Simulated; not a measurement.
Relaxing CoH

All numbers below come from DFT PBE, scalar-relativistic, plane waves, PAW. Run with 420 eV cutoff, 16×16×12 k-mesh, Gaussian smearing of 0.10 eV, collinear spin.

What was changed: uniaxial strain along a, with b, c and atoms relaxed: -3.0 %.

Input:

```yaml
crystal:
  lattice:
    - [1.7953233393, 1.7953233393, 0.0]
    - [-1.8647301694, 1.8647301694, 0.0]
    - [0.0, 0.0, 3.7294603389]
  atoms:
    - { symbol: Co, position: [0.0, 0.0, 0.0], spin: 1.3 }
    - { symbol: Co, position: [0.5, 0.5, 0.5], spin: 1.3 }
    - { symbol: H, position: [0.5, 0.5, 0.0] }
    - { symbol: H, position: [0.0, 0.0, 0.5] }
basis:
  ecutwfc: 420
kpoints:
  mp_grid: { grid: [16, 16, 12] }
hamiltonian:
  xc: pbe
scf:
  occupations: { method: gaussian, width: 0.1 }
output:
  forces: true
  stress: true
  eigenvalues: true
  populations: true
magnetization:
  spin_polarized: true
relax:
  adjacent_minimum: "off"
  f_tol: 0.008
  max_steps: 40
  cell: { stress_tol: 0.05, fix: [a, angles] }
```

F is the free energy. Steps run on the plane waves of an earlier cell, but the last one, and at times one on the way, on a freshly chosen basis, so a repeated geometry can differ a little in energy. The held parts of the cell keep their stress, so P needn't end at zero.

Steps:

```tsv
step	F − F(1) (eV)	largest force component (eV/Å)	V (Å³/atom)	P (GPa)
1	0.0000	0.000	6.243	3.70
2	0.0000	0.000	6.248	3.50
3	0.0000	0.000	6.253	3.34
4	-0.0001	0.000	6.253	3.34
```

Relaxed structure:

```yaml
crystal:
  lattice:
    - [1.79532, 1.79532, 0.00000]
    - [-1.86495, 1.86495, 0.00000]
    - [0.00000, 0.00000, 3.73525]
  atoms:
    - { symbol: Co, position: [0.00000, 0.00000, 0.00000] }
    - { symbol: Co, position: [0.50000, 0.50000, 0.50000] }
    - { symbol: H, position: [0.50000, 0.50000, 0.00000] }
    - { symbol: H, position: [0.00000, 0.00000, 0.50000] }
```

It takes space group Immm (No. 71, orthorhombic). The conventional cell has a = 2.539 Å, b = 2.637 Å, c = 3.735 Å, α = 90.00°, β = 90.00°, γ = 90.00°. Co (site symmetry mmm) has 6 H at 1.83 to 1.87 Å as nearest neighbours. H (site symmetry mmm) has 6 Co at 1.83 to 1.87 Å as nearest neighbours.

The run converged. The run took roughly 110 core-seconds.